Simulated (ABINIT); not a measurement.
Crystal: LaP.

```
La P
1.0
     0.00000    3.01250    3.01250
     3.01250    0.00000    3.01250
     3.01250    3.01250    0.00000
La P
1 1
Direct
  0.00000 0.00000 0.00000
  0.50000 0.50000 0.50000
```

Base run:

- Program: ABINIT 10.8.3 (patched build)
- Functional: PBEsol
- Potentials or basis: JTH PAW PBE v2.0
- Cutoff: 680 eV
- k mesh: 10 × 10 × 10
- Occupations: fermi-dirac, width 0.05 eV
- Spin: no spin polarisation

Its results: band gap on the k mesh none (metal or under the smearing width); pressure -1.6 GPa.

Q: After a change of settings the same cell gave: band gap on the k mesh none (metal or under the smearing width); pressure 1.2 GPa. Which change was it?
A. k mesh from 10 × 10 × 10 to 6 × 6 × 6
B. functional from PBEsol to RPBE; k mesh from 10 × 10 × 10 to 8 × 8 × 8
C. functional from PBEsol to LDA; potentials or basis from JTH PAW PBE v2.0 to JTH PAW LDA v2.0
D. functional from PBEsol to PBE

A: D.

PBE binds less tightly than PBEsol, so the same cell stands under more pressure.

Caveats: the PAW data sets were made with another functional, which shifts forces and pressure a little (some runs).

Cost: 11 timed runs behind this (inputs of 2 atoms) took 8.6 s to 3.5 min of wall time each (median 63 s), on one thread of Arm Neoverse V1. For example: PBE single point (3 runs), 8.6 to 63 s each; RPBE band structure, 2.6 min. Launch command: `abinit run.abi > log 2>&1`. Each time covers all that its run computed. The hosts were shared with other jobs.
